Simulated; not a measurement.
The system is ZnNi.

```
Zn Ni
1.0
     2.75418    0.00000    0.00000
     0.00000    2.75418    0.00000
     0.00000    0.00000    3.21400
Zn Ni
1 1
Direct
  0.50000 0.50000 0.50000
  0.00000 0.00000 0.00000
```

* Program: an electronic-structure code
* Task: relaxation of cell and atoms
* Functional: PBE
* Potentials or basis: all-electron LAPW, scalar-relativistic
* Basis error allowed: 0.002 eV/atom
* k mesh: 8 × 8 × 6
* Occupations: fermi-dirac, width 0.05 eV
* Spin: non-collinear spin, ferromagnetic start
* Starting moments: [[0.0, 0.0, 0.0], [0.577, 0.577, 0.577]] μB
* Hubbard terms: Ni d U = 2 eV

At the start: volume 12.19 Å³/atom.

Task: Where does the relaxation end?

Result: Over 5 steps the energy falls by 2.2 meV/atom and the volume is 12.02 Å³/atom (-1.4 %); space group P4/mmm (No. 123, to 0.05 Å); moment 0.00 μB per cell.

Step by step:
```tsv
step	energy change (eV)	largest force (eV/Å)	volume (Å³)
1	0.0000	0.0000	24.38
2	-0.0027	0.0000	24.18
3	-0.0041	0.0000	23.99
4	-0.0043	0.0000	24.04
5	-0.0045	0.0000	24.04
```

Final structure:
```
Zn Ni
1.0
     2.71429    0.00000    0.00000
     0.00000    2.71429    0.00000
     0.00000    0.00000    3.26261
Zn Ni
1 1
Direct
  0.50000 0.50000 0.50000
  0.00000 0.00000 0.00000
```

Caveat: the k mesh is thin for a metal, which can move the energy by tens of meV per atom; the magnetic state may not be the lowest; U is the effective U less J, on atomic orbitals that reach past the spheres; the U is typed as a test and isn't derived for this compound; the starting moments weren't kept.

Timing: the PBE+U cell relaxation behind this (2 atoms in its input) took 2.8 min (wall time) on 2 threads of Intel Xeon 6975P-C (Granite Rapids), with a peak memory of 1 GiB. Launch command: `dft run input.yaml --threads 2 --pin off --max-ram 6144MiB --backend cpu --events-out ev --progress --plain --runs-dir out`. The host was shared, and the program was a development build.
